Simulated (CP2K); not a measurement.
NbC (Niobocarbide) in CP2K: the effect of functional

Crystal: NbC (Niobocarbide).

```xyz
2
Lattice="3.1601 0.0000 0.0000 1.5801 2.7368 0.0000 1.5801 0.9123 2.5802" Properties=species:S:1:pos:R:3 pbc="T T T"
Nb    0.0000    0.0000    0.0000
C     3.1601    1.8245    1.2901
```

Alike in all runs:

- Program: CP2K 2026.2
- Task: atomic charges
- Potentials or basis: POTENTIAL_UZH Nb GTH-PBE-q13, C GTH-PBE-q4; TZVP-MOLOPT-PBE-GTH basis
- Density cutoff: 9184 eV
- k mesh: 10 × 10 × 10
- Occupations: fermi-dirac, width 0.05 eV
- Spin: no spin polarisation

```csv
functional,pressure (GPa)
LDA,-3.0
PBEsol,-0.4
HLE16,-52.2
revPBE,7.7
WC,?
SCAN,3.7
```

What does the run with functional WC give?

Pressure 1.0 GPa.

Caveats: the potentials were made for another functional, which shifts forces and pressure; the basis of atomic orbitals isn't converged, which shifts pressures, moduli and gaps; the potentials were made for a functional far from this one (some runs); the cell as given lies far from equilibrium (some runs).

Runs at the PBE level aren't shown here.

Cost: 6 timed runs behind this (inputs of 2 atoms) needed 68 s to 2.6 min of wall time each (median 69 s), on one thread of Arm Neoverse V2. Launch command: `OMP_NUM_THREADS=1 cp2k.psmp -i nbc_charges.inp -o nbc_charges.out`. The hosts were shared with other jobs.
